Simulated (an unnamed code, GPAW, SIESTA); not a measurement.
SiRu: programs and potentials compared

```
Ru Si
1.0
     2.91612    0.00000    0.00000
     0.00000    2.91612    0.00000
     0.00000    0.00000    2.91612
Ru Si
1 1
Direct
  0.00000 0.00000 0.00000
  0.50000 0.50000 0.50000
```

The cell comes from a database or a generator and needn't be the stable form of this composition.

Alike in all runs: task band structure; functional PBEsol; k mesh 9 × 9 × 9; occupations fermi-dirac, width 0.05 eV; no spin polarisation; no spin-orbit coupling. Pressure is positive in compression and, in plane waves, holds the error of the finite cutoff, which the unnamed code's Pulay term estimates and takes out.

```
                                                                                      program and potentials  plane-wave cutoff (eV)                                                  notes  pressure (GPa)
                                                                  unnamed, PAW datasets made for the crystal                     280                 6 valence electrons an atom on average           -1.44
SIESTA, files PseudoDojo sr-pbesol-0.4.1-standard, DZP (energy shift 0.003 Ry; two zetas on semicore shells)                       -  atomic basis; 10 valence electrons an atom on average            1.24
                                                             unnamed, all-electron LAPW, scalar-relativistic                       -                                                      -           -1.44
                                                           GPAW, PAW data sets generated for this functional                     600                10 valence electrons an atom on average           -0.21
```

The pressure spans -1.44 (unnamed code, all-electron LAPW, scalar-relativistic) to 1.24 GPa (SIESTA, files PseudoDojo sr-pbesol-0.4.1-standard, DZP (energy shift 0.003 Ry; two zetas on semicore shells)), with all-electron results at -1.44. Rows in atomic bases carry the error of their basis and grid, which can be large.

The functional is the same throughout but for its coding, so the spread measures potentials, basis and numerics; runs on potential files found faulty are left out.

Wall time of the runs with 2 atoms in the input: PBEsol band structure in the unnamed code (2 runs), 4.3 to 24 s each. They ran on one thread of Intel Xeon 6975P-C (Granite Rapids) or Intel Xeon at 2.5 GHz (Skylake/Cascade Lake). The times give a sense of scale. The hosts were shared, and the unnamed code was a development build.
